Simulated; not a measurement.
## Sr3MgPtO6 — Mg-25 NMR of the central transition

Cell: a refined structure from the COD, ions relaxed with PBE at fixed cell.

```xyz
22
Lattice="4.8216 2.7838 3.7037 -4.8216 2.7838 3.7037 0.0000 -5.5675 3.7037" Properties=species:S:1:pos:R:3 pbc="T T T"
Sr   -1.2960    2.7838    6.4815
Sr   -1.7628   -2.5142    6.4815
Sr    3.0588   -0.2695    6.4815
Sr    1.2960   -2.7838    4.6297
Sr    1.7628    2.5142    4.6297
Sr   -3.0588    0.2695    4.6297
Mg    0.0000    0.0000    2.7778
Mg    0.0000    0.0000    8.3334
Pt    0.0000    0.0000    0.0000
Pt    0.0000    0.0000    5.5556
O    -3.2515    2.9673    4.9927
O    -0.9440   -4.2995    4.9927
O     4.1955    1.3322    4.9927
O    -0.6261    1.4516    4.2667
O     1.5701   -0.1835    4.2667
O    -0.9440   -1.2680    4.2667
O     3.2515   -2.9673    6.1185
O     0.9440    4.2995    6.1185
O    -4.1955   -1.3322    6.1185
O     0.6261   -1.4516    6.8445
O    -1.5701    0.1835    6.8445
O     0.9440    1.2680    6.8445
```

Atom numbers follow the list; atoms alike are taken as one site, whose name carries the number of the first.

All values are calculated (DFT, PBE, plane waves and PAW, scalar-relativistic, 420 eV cutoff, Γ-centred 3×3×3 k-points, Fermi–Dirac smearing 0.02 eV), not measured.

Mg-25 has I = 5/2 and Q = 199.4 mb (Pyykkö 2018); at 9.4 T its Larmor frequency is ν₀ = 24.5 MHz. Only the quadrupole interaction is simulated: positions count from each site's isotropic chemical shift, and J coupling is left out, as are shift anisotropy and dipolar coupling, which fast spinning averages.

Q: Simulate the second-order pattern (fast magic-angle spinning, Gaussian broadening 0.7 kHz) of site Mg (6 O at 2.17 Å).

A: The calculation gives C_Q = -5.71 MHz and η = 0.00, so ν_Q = 0.857 MHz and the centre of gravity lies at -326 ppm (-7.99 kHz).

```csv
offset (kHz),height
-20.82,0
-20.33,0
-19.84,3
-19.35,5
-18.87,5
-18.38,5
-17.89,5
-17.40,5
-16.91,5
-16.42,5
-15.93,5
-15.44,6
-14.95,6
-14.46,6
-13.97,6
-13.49,6
-13.00,17
-12.51,65
-12.02,74
-11.53,53
-11.04,44
-10.55,39
-10.06,37
-9.57,35
-9.08,35
-8.59,34
-8.11,34
-7.62,34
-7.13,35
-6.64,36
-6.15,37
-5.66,39
-5.17,42
-4.68,46
-4.19,54
-3.70,69
-3.22,100
-2.73,68
-2.24,8
-1.75,0
```

An axis of threefold or higher order runs through Mg, so V_zz lies along it and η is zero.

The run behind this (22 atoms in its input) took 46 s of wall time on one thread of Arm Neoverse V1. Command: `dft run input.yaml --threads 1 --pin off --max-ram 3072MiB --backend cpu --events-out ev --progress --plain --runs-dir out`. The host was shared with other jobs. The program was a development build.
